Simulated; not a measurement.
Runs of the program on TiAl3. The structure is orthorhombic, space group Pmm2 (No. 25). Conventional cell: a = 2.840 Å, b = 4.681 Å, c = 4.901 Å, α = 90.00°, β = 90.00°, γ = 90.00°. Ti (site symmetry mm2) has 10 Al at 2.83 to 2.85 Å and 2 Ti at 2.84 Å as nearest neighbours. Around Al (site symmetry mm2) lie 10 Al at 2.81 to 2.86 Å and 2 Ti at 2.85 Å. Al (site symmetry mm2) has 8 Al at 2.81 to 2.86 Å and 4 Ti at 2.85 Å as nearest neighbours. Al (site symmetry mm2) is surrounded by 4 Ti at 2.83 to 2.84 Å and 8 Al at 2.84 to 2.86 Å. The cell comes from a database or a generator and needn't be the stable form of this composition.

```tsv
task	level	cutoff (eV)	basis error allowed	pressure (GPa)	largest force (eV/Å)
band structure	LDA	212	0.002 eV/atom	(a)	0.09
single point	PBEsol	229	0.001 eV/atom	-2.4	0.05
band structure	r2SCAN	212	0.002 eV/atom	-2.1	0.04
band structure	PBEsol	212	0.002 eV/atom	-2.4	0.05
```

Alike in all rows: potentials or basis all-electron LAPW, scalar-relativistic; no spin polarisation; cell as given; k mesh 9 × 6 × 6; smearing fermi-dirac 0.05 eV.

Task: Estimate the missing entries.

Result: (a) -5.1.

Not every run made on this cell is shown here.

Wall time of the runs with 4 atoms in the input: PBEsol band structure, 29 s; LDA band structure, 30 s; PBEsol single point, 34 s; r2SCAN band structure, 38 s. They ran on 2 threads of AMD EPYC 7R43 (Zen 3) or Arm Neoverse V2. This isn't a like-for-like benchmark. The hosts were shared, and the program was a development build.
